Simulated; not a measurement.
The system is LuAs.

```
Lu As
1.0
     0.00000    2.83819    2.83819
     2.83819    0.00000    2.83819
     2.83819    2.83819    0.00000
Lu As
1 1
Direct
  0.50000 0.50000 0.50000
  0.00000 0.00000 0.00000
```

The cell is a database's computed one.

Base run:

| Property | Result |
| --- | --- |
| Program | unnamed code |
| Functional | PBEsol |
| Potentials or basis | built-in PAW |
| Cutoff | 420 eV (not typed: the program's choice for these potentials) |
| k mesh | 8 × 8 × 8 |
| Occupations | fermi-dirac, width 0.05 eV |
| Spin | no spin polarisation |

Its results: band gap on the k mesh none (metal or under the smearing width); pressure -2.8 GPa.

**Question.** The run is repeated on the same cell with these changes: functional from PBEsol to revPBE. What comes out?

**Answer.** Band gap on the k mesh none (metal or under the smearing width); pressure 2.6 GPa.

revPBE binds less tightly than PBEsol, so the same cell stands under more pressure.

Caveats: spin-orbit coupling is left out, which moves the levels of the heavy elements; the PAW data sets come from PBE, with cores solved anew for the run's functional, which leaves a small shift of forces and pressure.

Wall-clock times with 2 atoms in the input: PBEsol band structure, 2.9 s; revPBE band structure, 3 s. They ran on 2 threads of Arm Neoverse V1. Each time covers all that its run computed. The hosts were shared with other jobs. The program was a development build.
